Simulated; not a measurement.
**TiRh: pressure against volume**

TiRh, P4/mmm, a = 2.926 Å, c = 3.370 Å. The structure is a COD entry; whether it is the stable form wasn't checked. The program: PBEsol, PAW, 420 eV, Γ-centred 14×14×12 mesh on 2 atoms, Gaussian smearing 0.10 eV; no spin polarisation. Shape and atoms are relaxed at each volume; pressure is positive in compression.

```
V (Å³/atom) P (GPa)
     12.699        ?
     13.132    24.31
     13.565    14.87
     13.998     6.84
     14.430     0.01
     14.863    -5.80
     15.296   -10.73
     15.873   -16.16
```

Task: Take V0 = 14.430 Å³/atom, count pressures from its P0 = 0.01 GPa, fit the third-order Birch–Murnaghan form to the other rows, and predict the missing pressure.

Result: With the Eulerian strain f = ½[(V0/V)^(2/3) − 1] and y = (P − P0)/[3f(1 + 2f)^(5/2)], the form is the line y = B0 + 1.5 B0 (B0′ − 4) f. Rows (f, y): 0.03243, 213.5; 0.02104, 212.4; 0.01023, 211.6; -0.00976, 208.5; -0.01905, 207.1; -0.03078, 205.3. Means f = 0.0006850, y = 209.73; Σ(Δf)² = 0.003002, ΣΔfΔy = 0.3960; the slope is their ratio. y = 209.6 + 131.9 f GPa, so B0 = 209.6 GPa and B0′ = 4 + 2 × (131.9)/(3 × 209.6) = 4.42. At V = 12.699, f = 0.04446, y = 215.46 and P = 35.57 GPa. The run gave 35.42 GPa, so the fit is 0.15 GPa too high, a small miss on the scale of the series.

Wall times with 2 atoms in the input, where recorded: PBEsol fixed-volume relaxation (7 runs), 14 to 24 s each; PBEsol cell relaxation, 34 s. They ran on one thread of Arm Neoverse V2. The times give a sense of scale, and aren't a controlled comparison. The hosts were shared, and the program was a development build.
